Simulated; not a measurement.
## InGaP2: random displacements

The calculation used an electronic-structure code, DFT LDA, scalar-relativistic, plane waves, PAW. The runs took a 420 eV cutoff, a Γ-centred 12×12×12 mesh and Gaussian smearing (0.03 eV). No spin polarisation. Energies are free energies at this smearing, counted from the undisturbed cell; pressure is positive in compression.

Reference structure (as given, not relaxed at this level, and it needn't be the usual structure):

```xyz
4
Lattice="2.0274 1.1705 6.6343 -2.0274 1.1705 6.6343 0.0000 -2.3410 6.6343" Properties=species:S:1:pos:R:3 pbc="T T T"
In    0.0000    0.0000    9.9564
Ga    0.0000    0.0000    0.0044
P     0.0000    0.0000    2.3799
P     0.0000    0.0000   12.5381
```

After a displacement of all atoms with no net shift, the run gives ΔE = 275.5 meV/atom; stress (xx, yy, zz, yz, xz, xy; compression positive) (-4.20, 8.07, -5.39, 4.20, -0.27, 3.02) GPa; gap on the mesh 0.09 eV.

```tsv
atom	Fx (eV/Å)	Fy	Fz
In1	-0.449	4.698	2.234
Ga2	-1.062	-0.508	1.113
P3	0.551	-4.862	-2.007
P4	0.960	0.672	-1.340
```

(1) Which displacements (Å, in the unstrained cell) and strain were applied?

Results:

(1)
| atom | ux | uy | uz |
| --- | --- | --- | --- |
| In1 | 0.04 | -0.13 | -0.14 |
| Ga2 | 0.08 | 0.01 | -0.08 |
| P3 | -0.11 | 0.17 | 0.08 |
| P4 | -0.02 | -0.06 | 0.13 |
The cell is not strained.

Cost: 1 run of about 3 core-minutes, on Arm Neoverse V1 (shared hosts).